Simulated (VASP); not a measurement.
# MgTe (F-43m) in VASP: a series of runs

Aim: see how the results for MgTe move with the level of theory and the settings. Levels: SCAN0, PBE. Tasks: single point.

All numbers are computed with VASP 6.6.1; they aren't measurements. Logs are shortened: lines on timing, memory, paths and dates and some standing lists are left out, and cuts for length are marked.

### 1 Starting point

The structure is cubic, space group F-43m (No. 216). The conventional cell has a = 6.464 Å, b = 6.464 Å, c = 6.464 Å, α = 90.00°, β = 90.00°, γ = 90.00°. Te (site symmetry -43m) is surrounded by 4 Mg at 2.80 Å. Around Mg (site symmetry -43m) lie 4 Te at 2.80 Å.

The cell comes from a database or a generator and needn't be the stable form of this composition.

### 2 Single point, SCAN0 (atoms moved at random, drawn with an rms of 0.15 Å)

POSCAR reads:

```
MgTe
4.5707
    0.000000000000      0.707112438773      0.707112438773
    0.707112438773      0.000000000000      0.707112438773
    0.707112438773      0.707112438773      0.000000000000
Te Mg
1 1
Direct
    0.2433430000      0.2306390000      0.2366960000
   -0.0084770000      0.0184140000     -0.0310120000
```

INCAR.step1 reads:

```
PREC     = Accurate       # precision mode
ENCUT    = 520            # plane-wave cutoff, eV
EDIFF    = 1E-5           # SCF threshold, eV
ISMEAR   = 0              # smearing method
SIGMA    = 0.05           # smearing width, eV
LREAL    = False          # projectors in reciprocal space
LASPH    = True           # aspherical terms in the spheres
NELM     = 60             # most SCF steps
ALGO     = Normal         # electronic algorithm
ISIF     = 2              # what is computed and relaxed
LWAVE    = True           # write WAVECAR
LCHARG   = False          # write CHGCAR
GGA      = PE             # functional
```

INCAR.step2 reads:

```
PREC     = Accurate       # precision mode
ENCUT    = 520            # plane-wave cutoff, eV
EDIFF    = 1E-6           # SCF threshold, eV
ISMEAR   = 0              # smearing method
SIGMA    = 0.05           # smearing width, eV
LREAL    = False          # projectors in reciprocal space
LASPH    = True           # aspherical terms in the spheres
NELM     = 60             # most SCF steps
ALGO     = Normal         # electronic algorithm
ISIF     = 2              # what is computed and relaxed
LWAVE    = False          # write WAVECAR
LCHARG   = False          # write CHGCAR
METAGGA  = SCAN           # meta-GGA
LHFCALC  = True           # exact exchange
AEXX     = 0.25           # exact-exchange fraction
LMIXTAU  = True         
PRECFOCK = Normal       
HFRCUT   = -1           
ISTART   = 1
```

KPOINTS reads:

```
Automatic mesh
0
Gamma
  4 4 4
```

Potentials or basis: VASP PAW PBE potentials, release 64 (Te, Mg).

Launch:

```console
$ cat potpaw_PBE.64/Te/POTCAR potpaw_PBE.64/Mg/POTCAR > POTCAR
$ cp INCAR.step1 INCAR
$ mpirun -np 1 vasp_std > vasp.out
$ cp INCAR.step2 INCAR
$ mpirun -np 1 vasp_std > vasp.out
```

OUTCAR:

```text
PREC = Accurate
   ENCUT = 520
   EDIFF = 1E-6
   ISMEAR = 0
   LREAL = False
   LASPH = True
   NELM = 60
   ISIF = 2
   METAGGA = SCAN
   LHFCALC = True
   AEXX = 0.25
   PRECFOCK = Normal
   ISTART = 1

 ion  position               nearest neighbor table
   1  0.243  0.231  0.237-   2 2.73   2 2.74   2 2.80   2 2.94
   2  0.992  0.018  0.969-   1 2.73   1 2.74   1 2.80   1 2.94

  LATTYP: Found a face centered cubic cell.
 ALAT       =     6.4639976478

  Lattice vectors:

 A1 = (   0.0000000000,   3.2319988239,   3.2319988239)
 A2 = (   3.2319988239,   0.0000000000,   3.2319988239)
 A3 = (   3.2319988239,   3.2319988239,   0.0000000000)

Analysis of symmetry for initial positions (statically):
=====================================================================
 Subroutine PRICEL returns:
 Original cell was already a primitive cell.

 Routine SETGRP: Setting up the symmetry group for a
 face centered cubic supercell.

 Subroutine GETGRP returns: Found  1 space group operations
 (whereof  1 operations were pure point group operations)
 out of a pool of 48 trial point group operations.

The static configuration has the point symmetry C_1 .

Analysis of symmetry for dynamics (positions and initial velocities):
=====================================================================
 Subroutine PRICEL returns:
 Original cell was already a primitive cell.

 Routine SETGRP: Setting up the symmetry group for a
 face centered cubic supercell.

 Subroutine GETGRP returns: Found  1 space group operations
 (whereof  1 operations were pure point group operations)
 out of a pool of 48 trial point group operations.

The dynamic configuration has the point symmetry C_1 .

 Subroutine INISYM returns: Found  1 space group operations
 (whereof  1 operations are pure point group operations),
 and found     1 'primitive' translations

----------------------------------------------------------------------------------------

                                     Primitive cell

  volume of cell :      67.5217

  direct lattice vectors                    reciprocal lattice vectors
     0.000000000  3.231998824  3.231998824    -0.154703027  0.154703027  0.154703027
     3.231998824  0.000000000  3.231998824     0.154703027 -0.154703027  0.154703027
     3.231998824  3.231998824  0.000000000     0.154703027  0.154703027 -0.154703027
[... 96 lines left out ...]
   NUPDOWN=      -1.0000    fix difference up-down
   EMIN   =  10.00;   EMAX   =-10.00  energy-range for DOS
   EFERMI =   0.00;   METHOD = LEGACY
   ISMEAR =     0;   SIGMA  =   0.05  broadening in eV -4-tet -1-fermi 0-gaus
   EFERMI_NEDOS =   21; number of points for ismear=-14 and -15
   IALGO  =     38    algorithm
   IMIX   =      1    mixing-type and parameters
     AMIX     =   0.40;   BMIX     =  1.00
     AMIX_MAG =   1.60;   BMIX_MAG =  1.00
  volume/ion in A,a.u.               =      33.76       227.83
  Fermi-wavevector in a.u.,A,eV,Ry     =   0.804063  1.519460  8.796411  0.646518
  Thomas-Fermi vector in A             =   1.912049
   LORBIT       =      0    0 simple, 1 ext, 2 COOP (PROOUT), +10 PAW based schemes
   METAGGA = SCAN    functional components
   LHFCALC =     T    Hartree Fock is set to
   PRECFOCK=normal    Normal, Fast or Accurate (Low or Medium for compatibility)
   ENCUT4O =  -1.0   cutoff for four orbital integrals eV
   NKREDX  =     1    reduce k-point grid by
   NKREDY  =     1    reduce k-point grid by
   NKREDZ  =     1    reduce k-point grid by
   AEXX    =    0.2500 exact exchange contribution
   HFSCREEN=    0.0000 screening length (either q_TF or 0.3 A-1)
   HFSCREENC=   0.0000 screening length for correlation (either q_TF or 0.3 A-1)
   ENCUTFOCK=  -1.0 apply spherical cutoff to Coloumb kernel
   IVDW    =     0    specifies the selected vdW correction
   LEPSILON=     F    determine dielectric tensor
   LRPA    =     F    only Hartree local field effects (RPA)
 non-spin polarized calculation
 Gauss-broadening in eV      SIGMA  =   0.05
  energy-cutoff  :      520.00
  volume of cell :       67.52
 maximum number of plane-waves:      1837
 NGX is ok and might be reduce to    36
  NGX = 28; NGY = 28; NGZ = 28

 number of electron       8.0000000 magnetization

 Free energy of the ion-electron system (eV)
  ---------------------------------------------------
  ext. energy  EPLUGINS =         0.00000000
  ---------------------------------------------------
  free energy    TOTEN  =       -36.30358865 eV

  energy without entropy =      -36.30358865  energy(sigma->0) =      -36.30358865

 E-fermi :   1.2854     XC(G=0):  -6.4653

 val. band max:        1.0242421950   @ k =   0.0000   0.0000   0.0000
 cond. band min:       4.9610231082   @ k =   0.0000   0.0000   0.0000
 fundamental gap:      3.9367809132
 Fermi energy:         1.2853839588

 k-point     1 :       0.0000    0.0000    0.0000
  band No.  band energies     occupation
      1     -10.6201      2.00000
      2       0.6529      2.00000
      3       0.7531      2.00000
      4       1.0242      2.00000
      5       4.9610      0.00000
      6       8.1938      0.00000
      7       8.2306      0.00000
      8       8.2700      0.00000
[... 243 lines left out ...]
 k-point    24 :       0.5000    0.0000    0.2500
  band No.  band energies     occupation
      1      -9.8156      2.00000
      2      -2.3104      2.00000
      3      -0.8870      2.00000
      4      -0.0347      2.00000
      5       6.2722      0.00000
      6       7.9115      0.00000
      7       9.2588      0.00000
      8       9.8932      0.00000

 [... further k-points ...]

------------------------ aborting loop because EDIFF is reached ----------------------------------------

  FORCE on cell =-STRESS in cart. coord.  units (eV):
  Direction    XX          YY          ZZ          XY          YZ          ZX
  --------------------------------------------------------------------------------------
  -------------------------------------------------------------------------------------
  Total       -0.1625024     -0.1610255     -0.2218825      0.5148692      0.2302061     -0.2184959
  in kB       -3.8559098     -3.8208647     -5.2649001     12.2169821      5.4624049     -5.1845412
  external PRESSURE =      -4.3138915 kB  Pullay stress =       0.0000000 kB

 VOLUME and BASIS-vectors are now :
 -----------------------------------------------------------------------------
  energy-cutoff  :      520.00
  volume of cell :       67.52
      direct lattice vectors                 reciprocal lattice vectors
     0.000000000  3.231998824  3.231998824    -0.154703027  0.154703027  0.154703027
     3.231998824  0.000000000  3.231998824     0.154703027 -0.154703027  0.154703027
     3.231998824  3.231998824  0.000000000     0.154703027  0.154703027 -0.154703027

 POSITION                                       TOTAL-FORCE (eV/Angst)
 -----------------------------------------------------------------------------------
      1.51043      1.55149      1.53191         0.187584     -0.177102      0.439056
      3.19128      6.33637      3.26412        -0.187584      0.177102     -0.439056
 -----------------------------------------------------------------------------------
    total drift:                                0.000381     -0.000477     -0.003672

  FREE ENERGIE OF THE ION-ELECTRON SYSTEM (eV)
  ---------------------------------------------------
  free  energy   TOTEN  =       -36.3035886539 eV

  energy  without entropy=      -36.3035886539  energy(sigma->0) =      -36.30358865
```

It took 20 min on 1 thread of Intel Xeon Platinum 8488C (Sapphire Rapids), shared host; peak memory 0.24 GiB.

What came out:

```
Free energy            : -36.3036 eV
Pressure               : -0.4 GPa
Largest force          : 0.509 eV/Å
Band gap on the k mesh : 3.94 eV, direct
```

Forces in eV/Å, atoms in the order of the input:
```
Te   0.188 -0.177  0.439
Mg  -0.188  0.177 -0.439
```

Caveat: the k mesh is coarse (spacing up to 0.42 Å⁻¹), so the values aren't converged, least of all with exact exchange; the PAW data sets were made with another functional, which shifts forces and pressure a little; spin-orbit coupling is left out, which moves the levels of the heavy elements. A k mesh can miss the band edges.

### 3 Single point, PBE

INCAR reads:

```
ALGO = Normal
EDIFF = 1E-7
ENCUT = 500
GGA = PE
ISIF = 2
ISMEAR = 0
LASPH = True
LCHARG = False
LREAL = False
LWAVE = False
NBANDS = 11
NELM = 60
PREC = Accurate
SIGMA = 0.02
```

KPOINTS reads:

```
k-points
0
Gamma
  5 5 5
```

POSCAR reads:

```
MgTe
1.0
    0.0000000000      3.2319988239      3.2319988239
    3.2319988239      0.0000000000      3.2319988239
    3.2319988239      3.2319988239      0.0000000000
Te Mg
1 1
Direct
    0.2500000000      0.2500000000      0.2500000000
    0.0000000000      0.0000000000      0.0000000000
```

Potentials or basis: VASP PAW PBE potentials, release 64 (Te_GW, Mg_GW).

Launch:

```console
$ cat potpaw_PBE.64/Te_GW/POTCAR potpaw_PBE.64/Mg_GW/POTCAR > POTCAR
$ mpirun -np 1 vasp_std > vasp.out
```

OUTCAR:

```text
EDIFF = 1E-7
   ENCUT = 500
   GGA = PE
   ISIF = 2
   ISMEAR = 0
   LASPH = True
   LREAL = False
   NELM = 60
   PREC = Accurate

 ion  position               nearest neighbor table
   1  0.250  0.250  0.250-   2 2.80   2 2.80   2 2.80   2 2.80
   2  0.000  0.000  0.000-   1 2.80   1 2.80   1 2.80   1 2.80

  LATTYP: Found a face centered cubic cell.
 ALAT       =     6.4639976478

  Lattice vectors:

 A1 = (   0.0000000000,   3.2319988239,   3.2319988239)
[... 311 lines left out ...]
------------------------ aborting loop because EDIFF is reached ----------------------------------------

  FORCE on cell =-STRESS in cart. coord.  units (eV):
  Direction    XX          YY          ZZ          XY          YZ          ZX
  --------------------------------------------------------------------------------------
  -------------------------------------------------------------------------------------
  Total        0.3085919      0.3085919      0.3085919      0.0000000      0.0000000     -0.0000000
  in kB        7.3223678      7.3223678      7.3223678      0.0000000      0.0000000     -0.0000000
  external PRESSURE =       7.3223678 kB  Pullay stress =       0.0000000 kB

 VOLUME and BASIS-vectors are now :
 -----------------------------------------------------------------------------
  energy-cutoff  :      500.00
  volume of cell :       67.52
      direct lattice vectors                 reciprocal lattice vectors
     0.000000000  3.231998824  3.231998824    -0.154703027  0.154703027  0.154703027
     3.231998824  0.000000000  3.231998824     0.154703027 -0.154703027  0.154703027
     3.231998824  3.231998824  0.000000000     0.154703027  0.154703027 -0.154703027

 POSITION                                       TOTAL-FORCE (eV/Angst)
 -----------------------------------------------------------------------------------
      1.61600      1.61600      1.61600        -0.000000     -0.000000     -0.000000
      0.00000      0.00000      0.00000         0.000000      0.000000      0.000000
 -----------------------------------------------------------------------------------
    total drift:                                0.000000      0.000000      0.000000

  FREE ENERGIE OF THE ION-ELECTRON SYSTEM (eV)
  ---------------------------------------------------
  free  energy   TOTEN  =        -6.3971344561 eV

  energy  without entropy=       -6.3971344561  energy(sigma->0) =       -6.39713446
```

stdout:

```text
POSCAR found type information on POSCAR TeMg
 POSCAR found :  2 types and       2 ions
 scaLAPACK will be used
 LDA part: xc-table for (Slater+PW92), standard interpolation
 POSCAR, INCAR and KPOINTS ok, starting setup
 FFT: planning ... GRIDC
 FFT: planning ... GRID_SOFT
 FFT: planning ... GRID
 WAVECAR not read
 entering main loop
```

Wall time 10 s (1 thread of AMD EPYC 9R14 (Zen 4), shared host); peak memory 0.17 GiB.

What came out:

```
Free energy            : -6.3971 eV
Pressure               : 0.7 GPa
Band gap on the k mesh : 2.41 eV, direct
```

Caveat: spin-orbit coupling is left out, which moves the levels of the heavy elements.

### 4 Single point, PBE

INCAR reads:

```
SYSTEM = MgTe
PREC = Accurate
ENCUT = 500
EDIFF = 1E-7
ISMEAR = 0
SIGMA = 0.02
LREAL = .False.
LASPH = .True.
NELM = 80
ALGO = Normal
ISIF = 2
LWAVE = .False.
LCHARG = .True.
GGA = PE
LELF = .True.
LVHAR = .True.
NBANDS = 11
```

KPOINTS reads:

```
Automatic mesh
0
Gamma
  3 3 3
  0 0 0
```

POSCAR is that of step 3.

Launch:

```console
$ cat potpaw_PBE.64/Te_GW/POTCAR potpaw_PBE.64/Mg_GW/POTCAR > POTCAR
$ mpirun -np 1 vasp_std > vasp.out
```

Run time: 4.4 s. Hardware: 1 thread of Intel Xeon 6975P-C (Granite Rapids), shared host; peak memory 0.19 GiB.

It converged, with:

| Item | Value |
| --- | --- |
| Free energy | -6.2586 eV |
| Pressure | 1.3 GPa |
| Band gap on the k mesh | 2.39 eV, direct |

Levels at points of the mesh, in eV from the valence-band top:
```tsv
k point	band 1	band 2	band 3	band 4	band 5	band 6	band 7	band 8
(0.00, 0.00, 0.00)	-10.17	0.00	0.00	0.00	2.39	5.42	5.42	5.42
```

Caveat: the k mesh is coarse (spacing up to 0.56 Å⁻¹), so the values aren't converged; spin-orbit coupling is left out, which moves the levels of the heavy elements. As with any semilocal functional, this PBE gap is likely too small.

### 5 Single point, PBE

INCAR reads:

```
  PREC = Accurate
  ENCUT = 500
  EDIFF = 1E-6
  ISMEAR = 0
  SIGMA = 0.02
  LREAL = F
  LASPH = T
  NELM = 60
  ALGO = Normal
  ISIF = 2
  LWAVE = F
  LCHARG = T
  GGA = PE
  LELF = T
  LVHAR = T
```

KPOINTS reads:

```
regular mesh
0
Gamma
  4 4 4
```

POSCAR is that of step 4.

Launch:

```console
$ cat potpaw_PBE.64/Te_GW/POTCAR potpaw_PBE.64/Mg_GW/POTCAR > POTCAR
$ mpirun -np 1 vasp_std > vasp.out
```

Run time: 14 s. Hardware: 1 thread of Intel Xeon Platinum 8488C (Sapphire Rapids), shared host; peak memory 0.19 GiB.

It converged, with:

```
Free energy            : -6.3748 eV
Pressure               : 0.8 GPa
Band gap on the k mesh : 2.40 eV, direct
```

Levels at points of the mesh, in eV from the valence-band top:
```
           k point  band 1  band 2  band 3  band 4  band 5  band 6  band 7  band 8
(0.00, 0.00, 0.00)  -10.18    0.00    0.00    0.00    2.40    5.45    5.45    5.45
(0.50, 0.00, 0.00)   -9.59   -3.22   -0.42   -0.42    3.20    5.51    5.51    7.34
(0.50, 0.50, 0.00)   -9.39   -3.05   -1.18   -1.18    2.84    3.52    9.59    9.59
```

Caveat: the k mesh is coarse (spacing up to 0.42 Å⁻¹), so the values aren't converged; spin-orbit coupling is left out, which moves the levels of the heavy elements. A hybrid or GW would open this gap; PBE tends to underestimate it.

### 6 Single point, PBE

INCAR reads:

```
ALGO = Normal ; EDIFF = 1E-6
ENCUT = 450 ; GGA = PE
ISIF = 2 ; ISMEAR = 0
LASPH = True ; LCHARG = False
LREAL = False ; LWAVE = False
NELM = 60 ; PREC = Accurate
SIGMA = 0.02
```

KPOINTS reads:

```
k-points
0
Gamma
  4 4 4
```

POSCAR is that of step 5.

Potentials or basis: VASP PAW PBE potentials, release 64 (Te_GW, Mg_GW).

Launch:

```console
$ cat potpaw_PBE.64/Te_GW/POTCAR potpaw_PBE.64/Mg_GW/POTCAR > POTCAR
$ mpirun -np 1 vasp_std > vasp.out
```

It took 3.1 s on 1 thread of Intel Xeon 6975P-C (Granite Rapids), shared host; peak memory 0.17 GiB.

The run converged. Its results:

* Free energy: -6.3748 eV
* Pressure: 0.8 GPa
* Band gap on the k mesh: 2.40 eV, direct

Levels at points of the mesh, in eV from the valence-band top:
| k point | band 2 | band 3 | band 4 | band 5 | band 6 | band 7 |
| --- | --- | --- | --- | --- | --- | --- |
| (0.00, 0.00, 0.00) | 0.00 | 0.00 | 0.00 | 2.40 | 5.45 | 5.45 |
| (0.50, 0.00, 0.00) | -3.22 | -0.42 | -0.42 | 3.20 | 5.51 | 5.51 |
| (0.50, 0.50, 0.00) | -3.05 | -1.18 | -1.18 | 2.84 | 3.52 | 9.59 |

Caveat: the k mesh is coarse (spacing up to 0.42 Å⁻¹), so the values aren't converged; spin-orbit coupling is left out, which moves the levels of the heavy elements. A hybrid or GW would open this gap; PBE tends to underestimate it.

### 7 For comparison

An earlier run on the cell as given: functional PBE; potentials or basis VASP PAW PBE potentials, release 64 (Te, Mg); cutoff 520 eV; k mesh 7 × 7 × 7; occupations fermi-dirac, width 0.05 eV; no spin polarisation.

- Pressure: 0.7 GPa
- Band gap on the k mesh: 2.41 eV, direct

### 8 The runs side by side

```csv
level,potentials or basis,cell,k mesh,cutoff (eV),smearing,grid for exact exchange (PRECFOCK),exchange at q = 0,mesh quality,gap on the mesh (eV),pressure (GPa)
SCAN0,"VASP PAW PBE potentials, release 64 (Te, Mg)","atoms moved at random, drawn with an rms of 0.15 Å",4 × 4 × 4,520,gaussian 0.05 eV,Normal,truncated,coarse,3.94,-0.4
PBE,"VASP PAW PBE potentials, release 64 (Te_GW, Mg_GW)",as given,5 × 5 × 5,500,gaussian 0.02 eV,-,-,not flagged,2.41,0.7
PBE,"VASP PAW PBE potentials, release 64 (Te_GW, Mg_GW)",as given,3 × 3 × 3,500,gaussian 0.02 eV,-,-,coarse,2.39,1.3
PBE,"VASP PAW PBE potentials, release 64 (Te_GW, Mg_GW)",as given,4 × 4 × 4,500,gaussian 0.02 eV,-,-,coarse,2.40,0.8
PBE,"VASP PAW PBE potentials, release 64 (Te_GW, Mg_GW)",as given,4 × 4 × 4,450,gaussian 0.02 eV,-,-,coarse,2.40,0.8
PBE,"VASP PAW PBE potentials, release 64 (Te, Mg)",as given,7 × 7 × 7,520,fermi-dirac 0.05 eV,-,-,not flagged,2.41,0.7
```

Alike in all rows: task single point; no spin polarisation.

Caveats: some runs use coarse meshes; spin-orbit coupling is left out, which moves the levels of the heavy elements; the PAW data sets were made with another functional, which shifts forces and pressure a little (some runs).

Absolute energies hang on the potentials; compare differences alone.
